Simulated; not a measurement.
**Sr4Al6WO16, one structure, two calculations**

Cell: a COD entry, ions relaxed with PBE at fixed cell.

Space group I-43m (No. 217); a = 9.4200 Å.

```csv
site,Wyckoff,site symmetry,x,y,z
Sr,8c,.3m,0.2423,0.2423,0.2423
Al,12d,-4..,0.2500,0.5000,0.0000
W,2a,-43m,0.0000,0.0000,0.0000
O12,24g,..m,0.1607,0.4918,0.1607
O24,8c,.3m,0.3908,0.3908,0.3908
```

One atom of each set is listed; the run and its k-mesh use a cell of 27 atoms with edges of 8.16, 8.16, 8.16 Å.

First run. Computed with an electronic-structure code: DFT, PBE, plane waves and PAW, scalar-relativistic, 420 eV cutoff, Γ-centred 4×4×4 k-points, Fermi–Dirac smearing 0.02 eV.

| site | V_zz (10²¹ V/m²) | η |
| --- | --- | --- |
| Sr | 8.98 | 0.00 |
| Al | 1.89 | 0.00 |
| O12 | 2.27 | 0.72 |
| O24 | 0.95 | 0.00 |

Second run. The same atoms and settings, except that the functional is r2SCAN and the cutoff is 500 eV.

Problem. What does the second run give?

Solution. 

```
site  V_zz     η  change of V_zz
  Sr  9.21  0.00           +0.23
  Al  1.89  0.00            0.00
 O12  2.02  0.98           -0.25
 O24  0.91  0.00           -0.04
```

The largest change of V_zz is on O12, from 2.27 to 2.02. In per cent, |V_zz| changes by +3 on Sr, 0 on Al, -11 to -4 on O (all sites that start above 0.5). Where |V_zz| stays above 0.1, η moves most on O12, from 0.72 to 0.98. Sites without a gradient aren't listed.

Without spin–orbit coupling the gradients at and beside W can be off by some per cent, at some sites by more. The database positions were far from equilibrium, so the relaxed structure may not be the compound's real one.
For the first run: At this cell the PBE pressure is 6 GPa, so with PBE the cell would grow if it were relaxed.
For the second run: The largest force is 0.5 eV/Å, so the atoms aren't at the calculated equilibrium and relaxing them would move these values. With these PAW files V_zz is typically within 2 to 3 % of all-electron values, but misses above 10 % occur on Al.

Timing: of two timed runs behind this (inputs of 27 atoms), the shorter took 66 s of wall time and the longer 2.4 min, on one thread of Intel Xeon Platinum 8488C (Sapphire Rapids). Launch command: `dft run input.yaml --threads 1 --pin off --max-ram 3072MiB --backend cpu --events-out ev --progress --plain --runs-dir out`. The hosts were shared, and the program was a development build.
